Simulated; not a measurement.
Structure relaxation of InCo3N

Computed with an electronic-structure code, DFT PBE, scalar-relativistic, plane waves, PAW. Cutoff 420 eV, Γ-centred k mesh, Gaussian smearing, collinear spin, first started from parallel moments.

The start is a database structure of InCo3N, space group Pm-3m (No. 221).

```yaml
crystal:
  lattice:
    - [3.82710, 0.00000, 0.00000]
    - [0.00000, 3.82710, 0.00000]
    - [0.00000, 0.00000, 3.82710]
  atoms:
    - { symbol: In, position: [0.00000, 0.00000, 0.00000] }
    - { symbol: Co, position: [0.50000, 0.50000, 0.00000] }
    - { symbol: Co, position: [0.50000, 0.00000, 0.50000] }
    - { symbol: Co, position: [0.00000, 0.50000, 0.50000] }
    - { symbol: N, position: [0.50000, 0.50000, 0.50000] }
```

Steps on the 10×10×10 mesh (5 atoms). 4 of 6 steps are shown, and the free energy counts from the last. Trial steps that were taken back and renewals of the plane-wave basis can be among the rows.

```
step  ΔF (meV/atom) V (Å³/atom) P (GPa)
   1            2.0        11.21     3.45
   2            0.5        11.33     1.27
   4            0.0        11.40     0.08
   6            0.0        11.40     0.00
```

A final relaxation ran on a 10×10×10 mesh. The relaxed crystal, Pm-3m (No. 221):

```cif
data_structure
_symmetry_space_group_name_H-M 'Pm-3m'
_symmetry_Int_Tables_number 221
_cell_length_a 3.8486
_cell_length_b 3.8486
_cell_length_c 3.8486
_cell_angle_alpha 90.000
_cell_angle_beta 90.000
_cell_angle_gamma 90.000
_cell_volume 57.01
loop_
_atom_site_label
_atom_site_type_symbol
_atom_site_symmetry_multiplicity
_atom_site_Wyckoff_symbol
_atom_site_fract_x
_atom_site_fract_y
_atom_site_fract_z
_atom_site_occupancy
In1 In 1 a 0.00000 0.00000 0.00000 1
Co1 Co 3 c 0.50000 0.50000 0.00000 1
N1 N 1 b 0.50000 0.50000 0.50000 1
```

```yaml
Volume_per_atom: 11.40 Å³
Density: 8.90 g/cm³
Energy_over_the_elements: -0.02 eV/atom
Gap_on_the_10×10×10_mesh: 0 eV (a metal)
Net_moment_per_atom: 0.57 μB
Largest_site_moment: 0.92 μB
```

Energies over the elements count from the elements' standard structures at the same level (N₂ as a molecule), with no empirical corrections.

The final run used a 10×10×10 mesh on its 5-atom cell and 0.10 eV smearing. The k mesh leaves about 4 meV/atom of noise in metals.

Symmetry constrained the relaxation, so the result can be a saddle point.

Cost: 2 runs of about 3 core-minutes in all, on Arm Neoverse V1 (shared hosts).